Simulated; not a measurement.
## Relaxation of LiIn

The calculation used DFT r2SCAN, scalar-relativistic, plane waves, PAW. Settings: 500 eV cutoff, 14×14×14 k-mesh, Gaussian smearing of 0.10 eV, no spin polarisation.

What was changed: uniaxial strain along a, with b, c and atoms relaxed: +2.0 %.

Command:

```bash
dft run input.yaml --threads 1 --pin off --max-ram 2560MiB --backend cpu --events-out ev --progress --plain --runs-dir out
```

Input:

```yaml
crystal:
  lattice:
    - [0.0, 3.4822077294, 3.4822077294]
    - [3.3968595007, 0.0426741143, 3.4395336151]
    - [3.3968595007, 3.4395336151, 0.0426741143]
  atoms:
    - { symbol: Li, position: [0.0001940499, -0.0001928268, -0.0001928268] }
    - { symbol: Li, position: [0.2498059501, 0.2501928268, 0.2501928268] }
    - { symbol: In, position: [0.4995210294, 0.5004766944, 0.5004766944] }
    - { symbol: In, position: [0.7504789706, 0.7495233056, 0.7495233056] }
basis:
  ecutwfc: 500
kpoints:
  mp_grid: { grid: [14, 14, 14] }
hamiltonian:
  xc: r2scan
scf:
  occupations: { method: gaussian, width: 0.1 }
output:
  forces: true
  stress: true
  eigenvalues: true
relax:
  adjacent_minimum: "off"
  f_tol: 0.008
  max_steps: 40
  cell: { stress_tol: 0.015, fix: [a, angles] }
```

F is the free energy. Steps run on the plane waves of an earlier cell, but the last one, and at times one on the way, on a freshly chosen basis, so a repeated geometry can differ a little in energy. The held parts of the cell keep their stress, so P needn't end at zero.

Steps:

```
step F − F(1) (eV) largest force component (eV/Å) V (Å³/atom) P (GPa)
   1         0.0000                           0.025       20.090    -0.36
   2         0.0001                           0.033       20.081    -0.35
   3        -0.0001                           0.000       20.085    -0.35
   4        -0.0001                           0.000       20.085    -0.35
```

Relaxed structure:

```cif
data_structure
_symmetry_space_group_name_H-M 'P 1'
_symmetry_Int_Tables_number 1
_cell_length_a 4.9246
_cell_length_b 4.8337
_cell_length_c 4.8337
_cell_angle_alpha 59.584
_cell_angle_beta 59.381
_cell_angle_gamma 59.381
_cell_volume 80.34
loop_
_atom_site_label
_atom_site_type_symbol
_atom_site_fract_x
_atom_site_fract_y
_atom_site_fract_z
_atom_site_occupancy
Li1 Li 0.00039 0.99961 0.99961 1
Li2 Li 0.24961 0.25039 0.25039 1
In1 In 0.49902 0.50098 0.50098 1
In2 In 0.75098 0.74902 0.74902 1
```

Symmetry: Imma, No. 74, orthorhombic system. The conventional cell has a = 4.803 Å, b = 4.925 Å, c = 6.793 Å, α = 90.00°, β = 90.00°, γ = 90.00°. Around Li (site symmetry mm2) lie 4 Li at 2.94 to 2.99 Å and 4 In at 2.94 to 2.99 Å. In (site symmetry mm2) has 4 Li at 2.94 to 2.99 Å and 4 In at 2.95 to 2.98 Å as nearest neighbours.

The run converged. The run took 4.8 min on 1 thread of Intel(R) Xeon(R) 6975P-C (Granite Rapids), on a shared host, peak memory 1.6 GiB.